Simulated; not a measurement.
An input for the program (TaSe2):

File input.yaml:

```yaml
crystal:
  lattice:
    - [1.7185, 0.9921764376, 6.4033333333]
    - [-1.7185, 0.9921764376, 6.4033333333]
    - [0.0, -1.9843528752, 6.4033333333]
  atoms:
    - { symbol: Ta, position: [0.0, 0.0, 0.0] }
    - { symbol: Se, position: [0.75, 0.75, 0.75] }
    - { symbol: Se, position: [0.25, 0.25, 0.25] }
hamiltonian:
  xc: { exchange: pbesol, correlation: pbesol, exx: { coeff: 0.25 } }
  pseudopotentials: { kind: paw, partial_waves: polarizable }
  dispersion: d4
kpoints:
  mp_grid: { grid: [5, 5, 5] }
scf:
  occupations: { method: fixed }
output:
  forces: true
  stress: true
  eigenvalues: true
  bader: true
  populations: true
basis:
  ecutrho_ratio: 9
```

Potentials or basis: built-in PAW polarizable.

Launch:

```bash
$ dft run input.yaml --threads 2 --pin off --max-ram 5120MiB --backend cpu --events-out ev --progress --plain --runs-dir out
```

Problem. What does the program do with it?

Solution. The run stopped without a result. It printed:

Output:

```text
Error: inconsistent input (scf.occupations.method, magnetization): a σ = 0 step fill (method: fixed, or a smearing width below the step floor) cannot realise an odd electron count (45) without a locked total moment — the per-k integer fill puts the same N_el/2 bands in each spin channel; set magnetization.spin_polarized: true with magnetization.spin_locking.lock_magnetization: hard and an odd magnetization.initial_magnetization (the unpaired electron then fills one channel), or use a smearing method with a finite width, such as fermi_dirac
```

Time and hardware: the run behind this (3 atoms in its input) lasted 1.5 s of wall time on 2 threads of Arm Neoverse V2, with a peak memory of 0.092 GiB. The host was shared, so the time is rough. The program was a development build.
